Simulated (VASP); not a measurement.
Runs of VASP 6.6.1 on B2O3. It takes space group Cmc2_1 (No. 36, orthorhombic). Conventional cell: a = 7.834 Å, b = 4.625 Å, c = 4.136 Å, α = 90.00°, β = 90.00°, γ = 90.00°. Around B (site symmetry 1) lie 4 O at 1.38 to 1.51 Å. O (site symmetry m) has 2 B at 1.38 Å as nearest neighbours. O (site symmetry 1) is surrounded by 3 B at 1.50 to 1.51 Å. The cell is a database's computed one.

```tsv
level	potentials or basis	k mesh	cutoff (eV)	smearing	gap on the mesh (eV)	pressure (GPa)	largest force (eV/Å)
PBEsol	VASP PAW PBE potentials, release 64 (B, O)	6 × 6 × 6	700	gaussian 0.02 eV	8.42	0.0	0.01
PBEsol	VASP PAW PBE potentials, release 64 (B_h, O_h)	6 × 6 × 6	900	gaussian 0.02 eV	8.43	(a)	0.03
r2SCAN	VASP PAW PBE potentials, release 64 (B, O)	6 × 6 × 6	520	gaussian 0.02 eV	9.32	(b)	(c)
PBEsol	VASP PAW PBE potentials, release 64 (B, O)	6 × 6 × 6	520	gaussian 0.5 eV	8.42	0.4	-
PBEsol	VASP PAW PBE potentials, release 64 (B, O)	8 × 8 × 8	520	gaussian 0.02 eV	8.40	0.4	-
```

Alike in all rows: task single point; no spin polarisation; cell as given.

Question: Fill in the values left out.

Answer: (a) -1.1; (b) -0.5; (c) 0.11.

Caveats: the PAW data sets were made with another functional, which shifts forces and pressure a little; the cutoff is under 1.25 times the usual one of these potentials, so pressure, stress and relaxed cells hold a basis-set (Pulay) error (some runs).

A k mesh can miss the band edges.

Wall time of the runs with 10 atoms in the input: PBEsol single point (4 runs), 75 s to 3.2 min each; r2SCAN single point, 6.7 min. They ran on one MPI rank of AMD EPYC 9R45 (Zen 5). Launch command: `mpirun -np 1 vasp_std > vasp.out`. Each time covers all that its run computed. The hosts were shared, so the times are rough.
